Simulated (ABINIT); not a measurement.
A run of ABINIT 10.8.3 (patched build) is set up as follows.

File run.abi:

```
# Datasets: ground state, then fixed potential
ndtset 2

# Pseudopotentials
pp_dirpath "./"
pseudos "Nb.GGA_PBE-JTH.xml, C.GGA_PBE-JTH.xml"

# Structure
acell 3*1.0 Angstrom
rprim
     0.0000000000     2.2345500000     2.2345500000
     2.2345500000     0.0000000000     2.2345500000
     2.2345500000     2.2345500000     0.0000000000
ntypat 2
znucl 41 6
natom 2
typat 1 2
xred
     0.0000000000     0.0000000000     0.0000000000
     0.5000000000     0.5000000000     0.5000000000

# Plane-wave basis
ecut 517.016339 eV
pawecutdg 38.0

# Exchange and correlation
ixc 23

# Bands and occupations
occopt 3
tsmear 0.00183747

# SCF cycle
nstep 100

# Output
iomode 3
prtwf 0
prteig 0
prtebands 0
enunit 1
prtden1 1

# Dataset 1
kptopt1 1
ngkpt1 10 10 10
nshiftk1 1
shiftk1 0.0 0.0 0.0
nband1 13
tolvrs1 1.0e-9

# Dataset 2: bands along G-X-W-K-G-L-U-W-L-K
iscf2 -2
getden2 1
nband2 19
nbdbuf2 4
tolwfr2 1.0e-11
kptopt2 -9
ndivsm2 8
prteig2 1
kptbounds2
     0.0000000000     0.0000000000     0.0000000000
     0.5000000000     0.0000000000     0.5000000000
     0.5000000000     0.2500000000     0.7500000000
     0.3750000000     0.3750000000     0.7500000000
     0.0000000000     0.0000000000     0.0000000000
     0.5000000000     0.5000000000     0.5000000000
     0.6250000000     0.2500000000     0.6250000000
     0.5000000000     0.2500000000     0.7500000000
     0.5000000000     0.5000000000     0.5000000000
     0.3750000000     0.3750000000     0.7500000000
```

Potentials or basis: JTH PAW PBE v2.0.

Command:

```sh
$ abinit run.abi > log 2>&1
```

Problem. What does it give for the band gap on the k mesh?

Solution. None (metal or under the smearing width).

Problem. Estimate the pressure.

Solution. -3.2 GPa.

Levels at the corners of the path, in eV from the Fermi level:
| point | band 4 | band 5 | band 6 | band 7 | band 8 | band 9 | band 10 | band 11 | band 12 | band 13 |
| --- | --- | --- | --- | --- | --- | --- | --- | --- | --- | --- |
| Γ | -31.36 | -13.34 | -1.26 | -1.26 | -1.26 | -0.14 | -0.14 | -0.14 | 0.42 | 0.42 |
| X | -31.65 | -11.99 | -4.13 | -3.77 | -1.23 | -1.23 | 2.06 | 3.31 | 3.31 | 6.58 |
| W | -31.67 | -11.17 | -4.57 | -4.31 | -4.31 | 1.61 | 1.61 | 3.32 | 5.26 | 5.49 |
| K | -31.58 | -11.26 | -5.09 | -4.14 | -3.42 | -0.25 | 2.56 | 3.50 | 5.66 | 5.96 |
| Γ | -31.36 | -13.34 | -1.26 | -1.26 | -1.26 | -0.14 | -0.14 | -0.14 | 0.42 | 0.42 |
| L | -31.44 | -9.65 | -7.50 | -5.05 | -5.05 | 2.21 | 2.21 | 3.64 | 5.83 | 9.02 |
| U | -31.58 | -11.26 | -5.09 | -4.14 | -3.42 | -0.25 | 2.56 | 3.50 | 5.66 | 5.96 |
| W | -31.67 | -11.17 | -4.57 | -4.31 | -4.31 | 1.61 | 1.61 | 3.32 | 5.26 | 5.49 |
| L | -31.44 | -9.65 | -7.50 | -5.05 | -5.05 | 2.21 | 2.21 | 3.64 | 5.83 | 9.02 |
| K | -31.58 | -11.26 | -5.09 | -4.14 | -3.42 | -0.25 | 2.56 | 3.50 | 5.66 | 5.96 |

Caveat: the PAW data sets were made with another functional, which shifts forces and pressure a little.

Timing: the WC band structure behind this (2 atoms in its input) took 34 s on one thread of Arm Neoverse V1. The host was shared with other jobs.
